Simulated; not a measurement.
## LiHPd under changes of volume

One of the cells (10.054 Å³/atom); the others are scaled copies at fixed shape and fractional positions:

```
CELL_PARAMETERS angstrom
2.77947 0.00000 0.00000
0.00000 2.77947 0.00000
0.00000 0.00000 3.90432
ATOMIC_POSITIONS crystal
Pd 0.00000 0.00000 0.00000
Li 0.50000 0.50000 0.50000
H 0.50000 0.50000 0.00000
```

The cell comes from a database or a generator and needn't be the stable form of this composition.

```yaml
Program: an electronic-structure code
Functional: PBE
Potentials_or_basis: built-in PAW
Cutoff: "420 eV (not typed: the program's choice for these potentials)"
k_mesh: 10 × 10 × 7
Occupations: fermi-dirac, width 0.05 eV
Spin: no spin polarisation
```

| volume (Å³/atom) | energy over the lowest point (meV/atom) | pressure (GPa) |
| --- | --- | --- |
| 9.451 | 22.43 | 9.4 |
| 9.652 | 12.37 | 6.7 |
| 9.853 | 5.49 | 4.3 |
| 10.054 | ? | ? |
| 10.255 | 0.00 | 0.2 |
| 10.456 | 0.83 | -1.5 |
| 10.657 | 3.70 | -3.0 |

**Question.** What does the run at 10.054 Å³/atom give?

**Answer.** Energy over the lowest point 1.47 meV/atom; pressure 2.2 GPa.

Worked out: A Birch-Murnaghan fit of order 3 (a polynomial in V^(-2/3)) to the other rows has its minimum at 10.28 Å³/atom with B0 = V·E''(V) = 92 GPa and B' = 4.6 at fixed shape and positions, which overstates the stiffness. It gives 1.47 meV/atom at 10.054 Å³/atom, against the run's 1.47, and -dE/dV = 2.2 GPa, against 2.2.

Energies are extrapolated to zero smearing.

Timing: 7 timed runs behind this (PBE single point; inputs of 3 atoms) took 2 to 5.3 s of wall time each (median 2.2 s), on 2 threads of Intel Xeon at 2.7 GHz. Launch command: `dft run input.yaml --threads 2 --pin off --max-ram 5120MiB --backend cpu --events-out ev --progress --plain --runs-dir out`. The hosts were shared, so the times are rough. The program was a development build.
